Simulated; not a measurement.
# Ti2O (P-3m1): how the settings move a single-point run

How sensitive is a single-point run of Ti2O (P-3m1) to its settings? A reference run comes first, then three runs with altered input.

Method: reference: DFT PBE, scalar-relativistic, plane waves, PAW.

2 further runs of the same task are left out: 2 that didn't finish. Runs told in other sessions of the task aren't counted.

## 1. The starting structure

It takes space group P-3m1 (No. 164, trigonal). Conventional cell: a = 2.980 Å, b = 2.980 Å, c = 4.803 Å, α = 90.00°, β = 90.00°, γ = 120.00°. Ti (site symmetry 3m) is surrounded by 3 O at 2.14 Å. O (site symmetry -3m) has 6 Ti at 2.14 Å in its first shell of neighbours.

As a file:

```cif
data_structure
_symmetry_space_group_name_H-M 'P-3m1'
_symmetry_Int_Tables_number 164
_cell_length_a 2.9798
_cell_length_b 2.9798
_cell_length_c 4.8026
_cell_angle_alpha 90.000
_cell_angle_beta 90.000
_cell_angle_gamma 120.000
_cell_volume 36.93
loop_
_atom_site_label
_atom_site_type_symbol
_atom_site_symmetry_multiplicity
_atom_site_Wyckoff_symbol
_atom_site_fract_x
_atom_site_fract_y
_atom_site_fract_z
_atom_site_occupancy
Ti1 Ti 2 d 0.66667 0.33333 0.26604 1
O1 O 1 a 0.00000 0.00000 0.00000 1
```

## 2. The reference run

Input file input.yaml:

```yaml
crystal:
  lattice:
    - [2.9797533974, 0.0, 0.0]
    - [-1.4898766987, 2.5805421392, 0.0]
    - [0.0, 0.0, 4.8026109122]
  atoms:
    - { symbol: Ti, position: [0.6666666667, 0.3333333333, 0.2660431969], spin: 0.05 }
    - { symbol: Ti, position: [0.3333333333, 0.6666666667, 0.7339568031], spin: 0.05 }
    - { symbol: O, position: [0.0, 0.0, 0.0] }
basis:
  ecutwfc: 420
  ecutrho_ratio: 4
kpoints:
  mp_grid: { grid: [14, 14, 8] }
  band_path:
    path:
      - [[0.0, 0.0, 0.0], [0.5, 0.0, 0.0], [0.33333333, 0.33333333, 0.0], [0.0, 0.0, 0.0], [0.0, 0.0, 0.5], [0.5, 0.0, 0.5], [0.33333333, 0.33333333, 0.5], [0.0, 0.0, 0.5]]
      - [[0.5, 0.0, 0.5], [0.5, 0.0, 0.0]]
      - [[0.33333333, 0.33333333, 0.5], [0.33333333, 0.33333333, 0.0]]
    npoints: 14
hamiltonian:
  xc: pbe
scf:
  occupations: { method: gaussian, width: 0.05 }
  lower_state_search: "off"
  n_extra_bands: 16
output:
  forces: true
  stress: true
  eigenvalues: true
  populations: true
  dos: { projected: true, de: 0.02, nscf_kmesh: { grid: [21, 21, 12] } }
  bader: true
  write_density: true
  write_potential: true
  elf: true
  volumetric_format: npy
magnetization:
  spin_polarized: true
checkpoint:
  read: start.run
  write: ck
  compress: false
  write_wavefunctions: false
  write_every: 100000
```

Started as:

```console
dft run input.yaml --threads 2 --pin off --max-ram 2662MiB --backend cpu --events-out ev --progress --plain --runs-dir out
```

The main lines of its log:

```text
[...]
Basis set: ecut = 420 eV, 701 PW (Γ), exchange–correlation on 40×40×72 points (8 copies of the dense FFT grid, shifted against one another)
[...]
Magnetic group: BNS 164.85 (UNI 1315), of the structure as read, at distance tolerance 3.3e-5 Å
k-points: 168 of 1568
[...]
SCF iter   1: F=—  HF=-5569.705335 eV  |F-HF|=—  |Δ(HF+E_count)|=         —  Δρ=5.82e-8 (↑5.21e-8 ↓5.82e-8)  dr2=1.55e-12  dr2_m=1.35e-13  M=-0.000 μB ∫|m|=0.000 μB  β_m=0.30  ethr=5.50e-9  ⟨swp⟩=2.8  Hψ=66172  notcnv=0
[...]
preconditioner: auto → Kerker (q_TF=auto, 2.635 Å⁻¹)  [metal: Δε(μ)=0.043 eV  Ē_g=14.427 eV  σ=0.050 eV  W_gap=0.45  n_scr=10 (ndim 8)  ℏωp=22.9 eV  f_vac=0.000  D(μ)=1.01/eV (n_scr^D=2)]
[...]
SCF iter   2: F=-5569.705335 eV  HF=-5569.705335 eV  |F-HF|=9.09e-13  |Δ(HF+E_count)|=   1.45e-9  Δρ=5.01e-8 (↑4.71e-8 ↓5.01e-8)  dr2=2.36e-12  dr2_m=8.55e-14  M=-0.000 μB ∫|m|=0.000 μB  ethr=1.00e-12  ⟨swp⟩=6.8  Hψ=40308  notcnv=0
[...]
SCF converged after 2 iterations
Magnetization: -0.0000 μB (15.0000 up, 15.0000 down)
[...]
Free energy (F): -5569.705335 eV
[...]
E sigma→0 (E₀):  -5569.704702 eV
[...]
Fermi energy:    15.075234 eV
[...]
  P = ⅓ Tr σ = 0.0057 GPa (0.057 kbar)
[...]
```

It took 38 s on 2 threads of Arm Neoverse V2, shared host; peak memory 0.8 GiB.

## 3. Variant: basis.precision f64, pseudopotentials.kind nc, eigensolver.kind davidson, lower_state_search left out

Input file input.yaml:

```yaml
crystal:
  lattice:
    - [2.979753397422, 0.0, 0.0]
    - [-1.489876698711, 2.580542139181, 0.0]
    - [0.0, 0.0, 4.8026109122]
  atoms:
    - { symbol: Ti, position: [0.6666666666667, 0.3333333333333, 0.2660431969], spin: 2.0 }
    - { symbol: Ti, position: [0.3333333333333, 0.6666666666667, 0.7339568031], spin: 2.0 }
    - { symbol: O, position: [0.0, 0.0, 0.0] }
basis:
  ecutwfc: 420
  ecutrho_ratio: 4
  precision: f64
kpoints:
  mp_grid: { grid: [14, 14, 8] }
hamiltonian:
  xc: pbe
  pseudopotentials: { kind: nc }
scf:
  occupations: { method: gaussian, width: 0.05 }
  eigensolver: { kind: davidson }
output:
  forces: true
  stress: true
magnetization:
  spin_polarized: true
```

Started as:

```console
dft run input.yaml --threads 2 --pin off --max-ram 2662MiB --backend cpu --events-out ev --progress --plain --runs-dir out
```

The program printed, shortened:

```text
Warning: basis.ecutwfc = 420 eV is below the records' recommended 1240 eV, and the density's cutoff is lower with it unless basis.ecutrho_ratio is high enough to keep the records' density cutoff: compare with a run at a higher cutoff
Warning: basis.ecutrho_ratio = 4 (ecutrho = 1680 eV) is below the records' recommended 4960 eV
Warning: RAYON_NUM_THREADS=2 ignored (pool sized by the plan → 2); use --threads N
[...]
Pseudopotentials: kind: nc
Pseudopotential: Ti, nc, valence charge 12, recommended cutoff 1155 eV (normal), Ti.nc.paw
Pseudopotential: O, nc, valence charge 6, recommended cutoff 1240 eV (normal), O.nc.paw
Functional definition: PBE
[...]
Crystal: 3 atoms, lattice volume = 36.929 Å³
Basis set: ecut = 420 eV, 701 PW (Γ), exchange–correlation on 40×40×72 points (8 copies of the dense FFT grid, shifted against one another)
Bands: 21, of which v1, the nominal top of the filled ones, is band 15 counted from 1 (14 counted from 0)
Symmetry: 12 space group operations
Space group: P-3m1 (ITA 164), of the structure as read, at distance tolerance 3.3e-5 Å
Magnetic group: BNS 164.85 (UNI 1315), of the structure as read, at distance tolerance 3.3e-5 Å
k-points: 168 of 1568
[...]
Starting moments: Σ|m| = 4 μB on 2 of 3 sites
[...]
SCF iter   1: F=—  HF=-3676.718879 eV  |F-HF|=—  |Δ(HF+E_count)|=         —  Δρ=2.26e-1 (↑2.26e-1 ↓1.50e-1)  dr2=3.47e1  dr2_m=5.28e0  M=0.304 μB ∫|m|=0.498 μB  β_m=0.30  ethr=1.00e-1  ⟨swp⟩=4.2  Hψ=21825  notcnv=0
[...]
spin=Collinear: Kerker preconditioning applied to the charge; magnetization (m = ρ↑ − ρ↓) channel mixes plain (no charge-response kernel on spin).
[...]
spin-set hold released at iteration 7 (site moments contracting): the magnetisation degrees of freedom join the quasi-Newton model from the next iteration; the mixer history was flushed
[...]
SCF iter  15: F=-3668.778347 eV  HF=-3668.778347 eV  |F-HF|=9.52e-10  |Δ(HF+E_count)|=   8.25e-9  Δρ=9.42e-7 (↑9.41e-7 ↓9.42e-7)  dr2=1.17e-9  dr2_m=8.85e-12  M=0.000 μB ∫|m|=0.000 μB  ethr=1.59e-10  ⟨swp⟩=3.6  Hψ=13909  notcnv=0
WARN: the starting moments were not kept: the SCF closed with an absolute magnetisation of 2.7e-6 μB, where they sum to 4 μB in size (2 sites). That is at most 0.1 of that sum. Measured as dr2_m measures the in/out step, that magnetisation stands 1.3e-12 eV from none, at or under the [...]
SCF converged after 15 iterations
Magnetization: 0.0000 μB (15.0000 up, 15.0000 down)
Absolute magnetization: 0.0000 μB (∫|ρ↑−ρ↓|)
Spin contamination: 0.0000 ħ² per cell (⟨S²⟩ above its minimum at these occupations)
Per-site moments (μB) at R_I (Å): [(2.474942482100261e-7, 0.8839602372825947), (2.474942482537349e-7, 0.8839602372825947), (-9.878315895623771e-8, 0.8839602372825947)]
Free energy (F): -3668.778347 eV
[...]
E sigma→0 (E₀):  -3668.778217 eV
Entropy (-TS):   -0.000259 eV (-0.086 meV/atom)
Fermi energy:    17.259314 eV
[...]
--- Forces (eV/Å), atoms counted from 1 ---
  atom   1  Ti    -0.00000000    -0.00000000     0.58569800
  atom   2  Ti     0.00000000     0.00000000    -0.58569800
  atom   3  O     -0.00000000     0.00000000     0.00000000
[...]
--- Stress (GPa, compression-positive) ---
       -6.717398       0.000000       0.000000
        0.000000      -6.717398      -0.000000
       -0.000000      -0.000000      -2.121642
  P = ⅓ Tr σ = -5.1855 GPa (-51.855 kbar)
```

Wall time 11 s (2 threads of Arm Neoverse V2, shared host); peak memory 0.34 GiB.

After a change of potentials the difference of the totals has no physical meaning; the pressure goes from 0.0 to -5.2 GPa and the largest force goes from 0.00 to 0.59 eV/Å. The search for lower states changed too. The cutoff is far under what these potentials recommend, so these values carry a basis error that can be large.

## 4. Changed: mp_grid.grid [7, 7, 4], dispersion d4, lower_state_search left out

Input file input.yaml:

```yaml
crystal:
  lattice:
    - [2.979753397422, 0.0, 0.0]
    - [-1.489876698711, 2.580542139181, 0.0]
    - [0.0, 0.0, 4.8026109122]
  atoms:
    - { symbol: Ti, position: [0.6666666666667, 0.3333333333333, 0.2660431969], spin: 2.0 }
    - { symbol: Ti, position: [0.3333333333333, 0.6666666666667, 0.7339568031], spin: 2.0 }
    - { symbol: O, position: [0.0, 0.0, 0.0] }
basis:
  ecutwfc: 420
  ecutrho_ratio: 4
kpoints:
  mp_grid: { grid: [7, 7, 4] }
hamiltonian:
  xc: pbe
  dispersion: d4
scf:
  occupations: { method: gaussian, width: 0.05 }
output:
  forces: true
  stress: true
magnetization:
  spin_polarized: true
```

Started as:

```console
dft run input.yaml --threads 2 --pin off --max-ram 2662MiB --backend cpu --events-out ev --progress --plain --runs-dir out
```

The program printed, shortened:

```text
Warning: RAYON_NUM_THREADS=2 ignored (pool sized by the plan → 2); use --threads N
[...]
Pseudopotentials: kind: paw
Pseudopotential: Ti, paw, valence charge 12, recommended cutoff 420 eV (normal), Ti.paw
Pseudopotential: O, paw, valence charge 6, recommended cutoff 420 eV (normal), O.paw
[... 1 set-up line as earlier in the session ...]
[...]
Crystal: 3 atoms, lattice volume = 36.929 Å³
Basis set: ecut = 420 eV, 701 PW (Γ), exchange–correlation on 40×40×72 points (8 copies of the dense FFT grid, shifted against one another)
Bands: 21, of which v1, the nominal top of the filled ones, is band 15 counted from 1 (14 counted from 0)
[... 2 set-up lines as earlier in the session ...]
Magnetic group: BNS 164.85 (UNI 1315), of the structure as read, at distance tolerance 3.3e-5 Å
k-points: 28 of 196
[...]
Starting moments: Σ|m| = 4 μB on 2 of 3 sites
[...]
WARN: the starting moments were not kept: the SCF closed with an absolute magnetisation of 6.3e-6 μB, where they sum to 4 μB in size (2 sites). That is at most 0.1 of that sum. Measured as dr2_m measures the in/out step, that magnetisation stands 6.0e-12 eV from none, at or under the [...]
SCF converged after 12 iterations
Magnetization: 0.0000 μB (15.0000 up, 15.0000 down)
Absolute magnetization: 0.0000 μB (∫|ρ↑−ρ↓|, with the PAW one-centre terms)
Spin contamination: 0.0000 ħ² per cell (⟨S²⟩ above its minimum at these occupations)
Per-site moments (μB) at R_I (Å): [(7.165813524511544e-7, 0.8839602372825947), (7.165813524316436e-7, 0.8839602372825947), (-2.6983842690290567e-7, 0.8839602372825947)]
Free energy (F): -5570.367344 eV
[...]
E sigma→0 (E₀):  -5570.366527 eV
Entropy (-TS):   -0.001635 eV (-0.545 meV/atom)
Fermi energy:    15.161939 eV
[...]
--- Forces (eV/Å), atoms counted from 1 ---
  atom   1  Ti     0.00000000     0.00000000    -0.00248305
  atom   2  Ti     0.00000000    -0.00000000     0.00248305
  atom   3  O      0.00000000    -0.00000000     0.00000000
[...]
--- Stress (GPa, compression-positive) ---
       -2.504413       0.000000       0.000000
        0.000000      -2.504413      -0.000000
        0.000000      -0.000000      -3.483924
  P = ⅓ Tr σ = -2.8309 GPa (-28.309 kbar)
```

Run time: 2.1 s. Hardware: 2 threads of Arm Neoverse V2, shared host; peak memory 0.32 GiB.

The energy moves by -220.7 meV/atom, nearly all of it the dispersion term itself (-220.2 meV/atom); that offset belongs to the model and is no gain or loss of stability; the pressure goes from 0.0 to -2.8 GPa.

## 5. Variant: mp_grid.grid [7, 7, 4], lower_state_search left out

Input file input.yaml:

```yaml
crystal:
  lattice:
    - [2.979753397422, 0.0, 0.0]
    - [-1.489876698711, 2.580542139181, 0.0]
    - [0.0, 0.0, 4.8026109122]
  atoms:
    - { symbol: Ti, position: [0.6666666666667, 0.3333333333333, 0.2660431969], spin: 2.0 }
    - { symbol: Ti, position: [0.3333333333333, 0.6666666666667, 0.7339568031], spin: 2.0 }
    - { symbol: O, position: [0.0, 0.0, 0.0] }
basis:
  ecutwfc: 420
  ecutrho_ratio: 4
kpoints:
  mp_grid: { grid: [7, 7, 4] }
hamiltonian:
  xc: pbe
scf:
  occupations: { method: gaussian, width: 0.05 }
output:
  forces: true
  stress: true
magnetization:
  spin_polarized: true
```

Started as:

```console
dft run input.yaml --threads 2 --pin off --max-ram 2662MiB --backend cpu --events-out ev --progress --plain --runs-dir out
```

The program printed, shortened:

```text
Warning: RAYON_NUM_THREADS=2 ignored (pool sized by the plan → 2); use --threads N
[...]
[... 4 set-up lines as earlier in the session ...]
[...]
Crystal: 3 atoms, lattice volume = 36.929 Å³
Basis set: ecut = 420 eV, 701 PW (Γ), exchange–correlation on 40×40×72 points (8 copies of the dense FFT grid, shifted against one another)
Bands: 21, of which v1, the nominal top of the filled ones, is band 15 counted from 1 (14 counted from 0)
[... 2 set-up lines as earlier in the session ...]
Magnetic group: BNS 164.85 (UNI 1315), of the structure as read, at distance tolerance 3.3e-5 Å
k-points: 28 of 196
[...]
Starting moments: Σ|m| = 4 μB on 2 of 3 sites
[...]
WARN: the starting moments were not kept: the SCF closed with an absolute magnetisation of 6.3e-6 μB, where they sum to 4 μB in size (2 sites). That is at most 0.1 of that sum. Measured as dr2_m measures the in/out step, that magnetisation stands 6.0e-12 eV from none, at or under the [...]
SCF converged after 12 iterations
Magnetization: 0.0000 μB (15.0000 up, 15.0000 down)
Absolute magnetization: 0.0000 μB (∫|ρ↑−ρ↓|, with the PAW one-centre terms)
Spin contamination: 0.0000 ħ² per cell (⟨S²⟩ above its minimum at these occupations)
Per-site moments (μB) at R_I (Å): [(7.165813524511544e-7, 0.8839602372825947), (7.165813524316436e-7, 0.8839602372825947), (-2.6983842690290567e-7, 0.8839602372825947)]
Free energy (F): -5569.706701 eV
[...]
E sigma→0 (E₀):  -5569.705884 eV
Entropy (-TS):   -0.001635 eV (-0.545 meV/atom)
Fermi energy:    15.161939 eV
[...]
--- Forces (eV/Å), atoms counted from 1 ---
  atom   1  Ti     0.00000000     0.00000000     0.01289900
  atom   2  Ti     0.00000000    -0.00000000    -0.01289900
  atom   3  O      0.00000000     0.00000000     0.00000000
[...]
--- Stress (GPa, compression-positive) ---
        0.251164      -0.000000       0.000000
        0.000000       0.251164      -0.000000
        0.000000      -0.000000      -0.426679
  P = ⅓ Tr σ = 0.0252 GPa (0.252 kbar)
```

Wall time 2 s (2 threads of Arm Neoverse V2, shared host); peak memory 0.32 GiB.

Changing the k-point mesh and search for lower states leaves the energy as it was (-0.5 meV/atom).

## 6. Side by side

| run | ending | energy change | pressure (GPa) | gap (eV) | force (eV/Å) | cycles | time |
| --- | --- | --- | --- | --- | --- | --- | --- |
| reference | converged | 0 | 0.0 | 0.00 | 0.00 | - | 38 s |
| 1: basis.precision f64, pseudopotentials.kind nc, eigensolver.kind davidson, lower_state_search left out | converged | not comparable | -5.2 | 0.00 | 0.59 | 15 | 11 s |
| 2: mp_grid.grid [7, 7, 4], dispersion d4, lower_state_search left out | converged | -220.7 meV/atom (dispersion and other settings together) | -2.8 | 0.00 | 0.00 | 12 | 2.1 s |
| 3: mp_grid.grid [7, 7, 4], lower_state_search left out | converged | -0.5 meV/atom | 0.0 | 0.00 | 0.01 | 12 | 2 s |

Times don't compare one to one where runs were asked for different outputs or read a saved state (see the inputs); cycles may leave out searches for a lower state.

Residual by cycle in the longest SCF loop of each run; runs are numbered as in the table. The quantity is the density residual dr2, in eV.

| cycle | reference | run 1 | run 2 | run 3 |
| --- | --- | --- | --- | --- |
| 1 | 1.6e-12 | 34.7 | 17.3 | 17.3 |
| 2 | 2.4e-12 | 16.1 | 6.24 | 6.24 |
| 4 | - | 1.24 | 0.0994 | 0.0994 |
| 5 | - | 0.146 | 0.00581 | 0.00581 |
| 6 | - | 0.0496 | 3.2e-4 | 3.2e-4 |
| 7 | - | 0.0015 | 1.1e-6 | 1.1e-6 |
| 9 | - | 3.9e-5 | 7.6e-7 | 7.6e-7 |
| 10 | - | 1.2e-5 | 1.5e-9 | 1.5e-9 |
| 11 | - | 1.3e-6 | 2.7e-11 | 2.7e-11 |
| 12 | - | 3.1e-7 | 1.3e-10 | 1.3e-10 |
| 14 | - | 4.8e-8 | - | - |
| 15 | - | 1.2e-9 | - | - |

What this shows: «mp_grid.grid [7, 7, 4], lower_state_search left out» moves the energy by -0.5 meV/atom. Run 1 ran under the cutoff that the potentials recommend, as the log warns, so basis error is mixed into its values, and swamps them where the cutoff is far short. Of the variants the dearest is «basis.precision f64, pseudopotentials.kind nc, eigensolver.kind davidson, lower_state_search left out» (11 s), the cheapest «mp_grid.grid [7, 7, 4], lower_state_search left out» (2 s), on a shared host.
